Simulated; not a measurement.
A plane-wave DFT run (scalar-relativistic PAW potentials unless the input names others): input and command.

```yaml
crystal:
  lattice:
    - [4.9509447717, 0.0, 0.0]
    - [0.0, 4.9509447717, 0.0]
    - [0.0, 0.0, 2.8508241446]
  atoms:
    - { symbol: Ta, position: [0.0, 0.0, 0.5] }
    - { symbol: Ta, position: [0.5, 0.5, 0.0] }
    - { symbol: O, position: [0.7134360094, 0.2865639906, 0.5] }
    - { symbol: O, position: [0.2865639906, 0.7134360094, 0.5] }
    - { symbol: O, position: [0.2134360094, 0.2134360094, 0.0] }
    - { symbol: O, position: [0.7865639906, 0.7865639906, 0.0] }
basis:
  ecutwfc: 420
kpoints:
  mp_grid: { grid: [8, 8, 12] }
hamiltonian:
  xc: pbesol
  pseudopotentials: { kind: paw_fr }
scf:
  occupations: { method: gaussian, width: 0.15 }
output:
  forces: true
  eigenvalues: true
  stress: true
```

```bash
dft run input.yaml --threads 2 --pin off --max-ram 5120MiB --backend cpu --events-out ev --progress --plain --runs-dir out
```

Abridged log:
```
Error: inconsistent input (hamiltonian.pseudopotentials.kind, magnetization.spin_orbit): the fully-relativistic kinds (nc_fr, paw_fr) need magnetization.spin_orbit typed: magnetization: { noncollinear: true, spin_orbit: true } applies the coupling; spin_orbit: false beside nc_fr applies each fully relativistic record as the j-weighted average of its two branches, but reads the scalar-relativistic one where a file holds both, unless the label behind the path ends in -fr, and beside paw_fr reads scalar-relativistic records; without the coupling scalar-relativistic files take the matching kind (n ...
```

Apart from outputs and empty bands, the input differs from a reference run on usual settings in hamiltonian.pseudopotentials: not typed → {"kind": "paw_fr"}. The reference, at the same geometry, gave pressure 0.01 GPa, largest force 0.005 eV/Å, no gap on the mesh. The program refused this input.